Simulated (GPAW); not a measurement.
Runs of GPAW 26.7.0 on YCu. Symmetry: Pm-3m, No. 221, cubic system. Conventional cell: a = 3.458 Å, b = 3.458 Å, c = 3.458 Å, α = 90.00°, β = 90.00°, γ = 90.00°. Around Y (site symmetry m-3m) lie 8 Cu at 2.99 Å. Cu (site symmetry m-3m) has 8 Y at 2.99 Å as nearest neighbours. The cell comes from a database or a generator and needn't be the stable form of this composition.

| task | level | potentials or basis | cell | smearing | smearing order | optimizer | fmax | max steps | convergence | gap on the mesh (eV) | pressure (GPa) |
| --- | --- | --- | --- | --- | --- | --- | --- | --- | --- | --- | --- |
| single point | PBE | GPAW PAW data sets (gpaw-data 1.2.1), pw | as given | gaussian 0.05 eV | - | - | - | - | - | none | 1.4 |
| single point | PBE | GPAW PAW data sets (gpaw-data 1.2.1), pw | as given | gaussian 0.02 eV | - | - | - | - | - | none | 1.5 |
| relaxation of cell and atoms | PBE+D3(BJ) | GPAW PAW data sets (gpaw-data 1.2.1), pw | relaxed | methfessel-paxton 0.1 eV | 1 | FIRE | 0.01 eV/Å | 60 | density=1e-05 forces=0.0001 | none | 0.0 |
| electrostatic potential | PBEsol+D4 | PAW data sets generated in the run's folder for this functional, pw | as given | methfessel-paxton 0.2 eV | 1 | - | - | - | - | none | (a) |

Alike in all rows: no spin polarisation; k mesh 8 × 8 × 8; cutoff (eV) 600.

Problem. Estimate the missing entries.

Solution. (a) -3.7.

Caveats: with these Cu and Au data sets, volumes or pressures lay over 1.5 % or 2 GPa off other programs in two to four cells of ten; this smearing can pin the Fermi level at a band edge (some runs); pairwise dispersion overbinds metals, which lowers pressure and volume (some runs); the real-space grid changes only in steps as the cell moves (some runs).

A k mesh can miss the band edges, and the runs leave out spin-orbit coupling on Y.

A gap of «none» marks a metal or a gap under the smearing width.

Timing: 4 timed runs behind this (inputs of 2 atoms) needed 21 s to 2.5 min of wall time each, on one thread of Intel Xeon at 2.7 GHz. Of these: PBE single point (2 runs), 21 to 25 s each; PBE+D3(BJ) cell relaxation, 2.5 min. This isn't a like-for-like benchmark. The hosts were shared, so the times are rough.
